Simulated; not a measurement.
Runs of the program on MnPt. It takes space group P4/mmm (No. 123, tetragonal). Conventional cell: a = 2.830 Å, b = 2.830 Å, c = 3.660 Å, α = 90.00°, β = 90.00°, γ = 90.00°. Pt (site symmetry 4/mmm) is surrounded by 8 Mn at 2.71 Å and 4 Pt at 2.83 Å. Mn (site symmetry 4/mmm) has 8 Pt at 2.71 Å and 4 Mn at 2.83 Å as nearest neighbours.

| task | level | cell | cutoff (eV) | smearing | points for each segment of the path | gap on the mesh (eV) | pressure (GPa) | moment (μB) | relaxed volume (Å³/atom) |
| --- | --- | --- | --- | --- | --- | --- | --- | --- | --- |
| single point | PBE | as given | 420 | gaussian 0.012 eV | - | none | 4.2 | 4.14 | - |
| relaxation of cell and atoms | BLYP | relaxed | 420 | fermi-dirac 0.05 eV | - | none | 0.0 | 4.47 | 16.00 |
| band structure | r2SCAN | as given | 500 | fermi-dirac 0.05 eV | 14 | none | 4.4 | (b) | - |
| relaxation of cell and atoms | PBEsol | relaxed | 420 | fermi-dirac 0.05 eV | - | none | 0.0 | (a) | 14.46 |

Alike in all rows: potentials or basis built-in PAW; spin collinear, ferromagnetic start; k mesh 9 × 9 × 7.

Estimate the missing entries.

(a) 4.35; (b) 4.41.

Caveats: the PAW data sets come from PBE, with cores solved anew for the run's functional, which leaves a small shift of forces and pressure (some runs); the plane-wave basis is chosen anew once the cell has moved, so the energies of steps on either side of that aren't comparable (some runs); the magnetic or orbital state may not be the lowest (some runs); spin-orbit coupling is left out, which moves the levels of the heavy elements (some runs).

A k mesh can miss the band edges, and the runs leave out spin-orbit coupling on Pt.

A gap of «none» marks a metal or a gap under the smearing width.

Wall-clock times with 2 atoms in the input: PBE single point, 7.4 s; r2SCAN band structure, 24 s; PBEsol cell relaxation, 47 s; BLYP cell relaxation, 53 s. They ran on one thread of Intel Xeon at 2.3 GHz. Launch command: `dft run input.yaml --threads 1 --pin off --max-ram 3584MiB --backend cpu --events-out ev --progress --plain --runs-dir out`. Each time covers all that its run computed. The hosts were shared with other jobs. The program was a development build.
